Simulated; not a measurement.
BaHg:

```
Hg Ba
1.0
     4.17876    0.00000    0.00000
     0.00000    4.17876    0.00000
     0.00000    0.00000    4.17876
Hg Ba
1 1
Direct
  0.50000 0.50000 0.50000
  0.00000 0.00000 0.00000
```

The cell comes from a database or a generator and needn't be the stable form of this composition.

Base run:

| Item | Value |
| --- | --- |
| Program | unnamed code |
| Functional | LDA |
| Potentials or basis | built-in PAW |
| Cutoff | 420 eV |
| Density cutoff | 1680 eV |
| k mesh | 7 × 7 × 7 |
| Occupations | fermi-dirac, width 0.05 eV |
| Spin | no spin polarisation |

Its results: band gap on the k mesh none (metal or under the smearing width); pressure -2.9 GPa.

Task: After a change of settings the same cell gave: band gap on the k mesh none (metal or under the smearing width); pressure -1.5 GPa. Which change was it?
A. functional from LDA to r2SCAN; cutoff from 420 eV to 500 eV; density cutoff from 1680 eV to 2000 eV
B. functional from LDA to BLYP
C. functional from LDA to PBEsol

Result: C.

PBEsol binds less tightly than LDA, so the same cell stands under more pressure.

Caveats: the PAW data sets come from PBE, with cores solved anew for the run's functional, which leaves a small shift of forces and pressure.

Not every run made on this cell is shown here.

Timing: 6 timed runs behind this (inputs of 2 atoms) needed 2.2 to 5.9 s of wall time each (median 3.2 s), on 1 to 2 threads of Arm Neoverse V1 or Intel Xeon at 2.3 GHz. For example: PBEsol band structure (2 runs), 2.2 to 2.9 s each on 2 threads; r2SCAN band structure, 5.9 s on 2 threads. Each time covers all that its run computed. The hosts were shared with other jobs. The program was a development build.
